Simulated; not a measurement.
Crystal: BW.

```
CELL_PARAMETERS angstrom
1.58091 -4.24112 0.00000
1.58091 4.24112 0.00000
0.00000 0.00000 3.09513
ATOMIC_POSITIONS crystal
W 0.14461 0.85539 0.25000
W 0.85539 0.14461 0.75000
B 0.43898 0.56102 0.25000
B 0.56102 0.43898 0.75000
```

The cell comes from a database or a generator and needn't be the stable form of this composition.

Base run:

| Property | Result |
| --- | --- |
| Program | unnamed code |
| Functional | r2SCAN |
| Potentials or basis | built-in PAW |
| Cutoff | 500 eV |
| Density cutoff | 2000 eV |
| k mesh | 9 × 9 × 9 |
| Occupations | fermi-dirac, width 0.05 eV |
| Spin | no spin polarisation |

Its results: band gap on the k mesh none (metal or under the smearing width); pressure -1.1 GPa; largest force 0.025 eV/Å.

**Question.** The run is repeated on the same cell with these changes: functional from r2SCAN to LDA; cutoff from 500 eV to 420 eV; density cutoff from 2000 eV to 1680 eV. What comes out?

**Answer.** Band gap on the k mesh none (metal or under the smearing width); pressure -10.0 GPa; largest force 0.029 eV/Å.

Caveats: the PAW data sets come from PBE, with cores solved anew for the run's functional, which leaves a small shift of forces and pressure.

Not every run made on this cell is shown here.

Wall time of the runs with 4 atoms in the input: LDA band structure, 5.9 s; r2SCAN band structure, 10 s. They ran on 2 threads of AMD EPYC 7R13 (Zen 3). Launch command: `dft run input.yaml --threads 2 --pin off --max-ram 5632MiB --backend cpu --events-out ev --progress --plain --runs-dir out`. This isn't a like-for-like benchmark. The hosts were shared with other jobs. The program was a development build.
